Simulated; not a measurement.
## Ti under changes of volume

One of the cells (16.731 Å³/atom); the others are scaled copies at fixed shape and fractional positions:

```
CELL_PARAMETERS angstrom
0.00000 2.03000 2.03000
2.03000 0.00000 2.03000
2.03000 2.03000 0.00000
ATOMIC_POSITIONS crystal
Ti 0.00000 0.00000 0.00000
```

This isn't the form of Ti at room conditions, which is hcp.

- Program: an electronic-structure code
- Functional: r2SCAN
- Potentials or basis: all-electron LAPW, scalar-relativistic
- Cutoff: 225 eV (chosen from the basis error)
- Basis error allowed: 0.001 eV/atom
- k mesh: 11 × 11 × 11
- Occupations: fermi-dirac, width 0.05 eV
- Spin: no spin polarisation

| volume (Å³/atom) | energy over the lowest point (meV/atom) | pressure (GPa) |
| --- | --- | --- |
| 15.727 | 58.39 | 12.6 |
| 16.062 | 35.75 | 9.6 |
| 16.396 | ? | ? |
| 16.731 | 7.73 | 4.3 |
| 17.065 | 1.51 | 1.9 |
| 17.400 | 0.00 | -0.3 |
| 17.735 | 2.86 | -2.3 |

Question: What does the run at 16.396 Å³/atom give?

Answer: Energy over the lowest point 19.01 meV/atom; pressure 6.8 GPa.

Worked out: A Birch-Murnaghan fit of order 3 (a polynomial in V^(-2/3)) to the other rows has its minimum at 17.34 Å³/atom with B0 = V·E''(V) = 110 GPa and B' = 2.8. It gives 19.03 meV/atom at 16.396 Å³/atom, against the run's 19.01, and -dE/dV = 6.7 GPa, against 6.8.

Energies are extrapolated to zero smearing.

Run times: 7 timed runs behind this (r2SCAN single point) took 3.1 to 3.4 s of wall time each (median 3.3 s), on one thread of AMD EPYC 7R13 (Zen 3). Launch command: `dft run input.yaml --threads 1 --pin off --max-ram 3072MiB --backend cpu --events-out ev --progress --plain --runs-dir out`. The hosts were shared, and the program was a development build.
